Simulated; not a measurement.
A first try at a band structure of TiCd, space group P4/nmm, using the DFT code, driven from Python.

`ticd.py`
```python
import dft as az
import numpy as np


def main() -> None:
    structure = (
        az.Lattice.of((2.904, 0.0, 0.0), (0.0, 2.904, 0.0), (0.0, 0.0, 8.954))
        .atom("Ti", (0.0, 0.5, 0.608))
        .atom("Ti", (0.5, 0.0, 0.392))
        .atom("Cd", (0.0, 0.5, 0.13))
        .atom("Cd", (0.5, 0.0, 0.87))
    )

    path = [
        ("G", (0.0, 0.0, 0.0)),
        ("X", (0.0, 0.5, 0.0)),
        ("M", (0.5, 0.5, 0.0)),
        ("G", (0.0, 0.0, 0.0)),
        ("Z", (0.0, 0.0, 0.5)),
        ("R", (0.0, 0.5, 0.5)),
    ]
    job = (
        structure.calculation()
        .functional("pbesol")
        .basis(16 * az.Ha)
        .kpoints(8, 8, 3)
        .occupations("fixed", width=0.1)
        .band_structure([point for _, point in path], intervals=6)
    )
    result = job.run(threads=1)
    r = result.report

    for key in ("converged", "n_iterations", "n_electrons", "n_kpoints", "n_pw", "n_symmetry_ops", "free_energy_ev", "fermi_energy_ev"):
        print(f"{key:18s} {r[key]}")

    bands = result.band_structure()
    fermi = bands.fermi_energy_ev
    for spin, channel in enumerate(bands.channels):
        print("channel", spin, "- levels within 6 eV of the Fermi level")
        for i, (label, _) in enumerate(path):
            levels = channel.eigenvalues_ev[i * 6] - fermi
            print(f"  {label:3s}", " ".join(f"{e:7.3f}" for e in levels if abs(e) < 6))


if __name__ == "__main__":
    main()
```

`python ticd.py` gives:
```text
DeckWarning: scf.occupations.width is set but nothing reads it: it is the width of a smearing, and this deck's scf.occupations.method fills the bands without one; leave width out of the next deck (a [...]
RunWarning: iter 1: σ=0 fill of 32 bands saw a band overlap (occupied 15.2348 eV > unoccupied 14.3578 eV) — on an unconverged iterate often a transient of an unconverged empty band; one that stands [...]
RunWarning: the bands overlap at the fill by count (32 filled at each k-point of a channel): the highest filled level, 15.162509 eV at k-index 28, stands 0.9110 eV over the lowest empty one, [...]
converged          True
n_iterations       7
n_electrons        64.0
n_kpoints          30
n_pw               1507
n_symmetry_ops     16
free_energy_ev     -21316.140333630094
fermi_energy_ev    15.162509274805432
channel 0 - levels within 6 eV of the Fermi level
  G    -5.675  -2.748  -2.302  -1.076  -0.758   0.357   0.357   1.262   1.604   1.958   1.958
  X    -3.929  -3.929  -3.106  -3.106  -1.789  -1.789  -0.534  -0.534   0.175   0.175   0.954   0.954   1.964
  M    -2.939  -2.939  -2.176  -2.176   0.000   0.000   0.105   0.105   1.283   1.283   2.790   2.790   2.930
  G    -5.675  -2.748  -2.302  -1.076  -0.758   0.357   0.357   1.262   1.604   1.958   1.958
  Z    -4.076  -3.539  -2.302  -1.659  -0.759   0.367   0.367   1.168   1.604   1.936   1.936
  R    -3.999  -3.999  -2.707  -2.707  -2.332  -2.332  -0.500  -0.500   0.176   0.176   1.819   1.819   1.963
```
(Warnings from the package without file and line, shortened.)

No error stopped it. What is wrong with the input all the same?

The fault: fixed occupations were asked for with a width. Mended:

```diff
--- before
+++ after
@@ -26,3 +26,3 @@
         .kpoints(8, 8, 3)
-        .occupations("fixed", width=0.1)
+        .occupations(az.OccupationsMethod.FERMI_DIRAC, width=150 * az.meV)
         .band_structure([point for _, point in path], intervals=6)
```

After the fix:

```console
$ python ticd.py
converged          True
n_iterations       7
n_electrons        64.0
n_kpoints          30
n_pw               1507
n_symmetry_ops     16
free_energy_ev     -21316.32009386902
fermi_energy_ev    14.406558658690706
channel 0 - levels within 6 eV of the Fermi level
  G    -5.802  -4.879  -1.925  -1.457  -0.312   0.087   1.204   1.204   2.105   2.460   2.802   2.802   3.169
  X    -3.206  -3.206  -2.309  -2.309  -1.003  -1.003   0.309   0.309   1.024   1.024   1.730   1.730   2.813   2.813
  M    -2.108  -2.108  -1.353  -1.353   0.796   0.796   0.848   0.848   2.107   2.107   3.638   3.638   3.648   3.648
  G    -5.802  -4.879  -1.925  -1.457  -0.312   0.087   1.204   1.204   2.105   2.460   2.802   2.802   3.169
  Z    -3.291  -2.751  -1.456  -0.869   0.086   1.214   1.214   2.013   2.460   2.779   2.779   3.169
  R    -3.267  -3.267  -1.942  -1.942  -1.524  -1.524   0.345   0.345   1.025   1.025   2.571   2.571   2.812   2.812
```

Reading the output:
- Absolute energies stand on the zero of these potentials, so only differences at equal settings mean something. A total without «per atom» is that of the cell as typed.
- The run is spin-unpolarised.
- The computed bands are complete only to about 2.8 eV above the Fermi level.
- For a metal this k-point mesh is coarse: on a finer one energies can move by several to tens of meV an atom and pressures by half a GPa or more, differences at one mesh by less.
- The zero of the levels is a convention of the potentials, so an absolute Fermi energy is no work function.
- A Fermi-Dirac width this large means warm electrons, whose thermal share enters the free energy.
- The starting cell is as deposited in a crystallographic database; the results hold for this polymorph, which needn't be the stable one.
- Levels are Kohn-Sham eigenvalues on this mesh, without spin-orbit coupling.
- Cost: of the order of 4 core-seconds.

(Lines on the test bed's own set-up are left out of the output.)
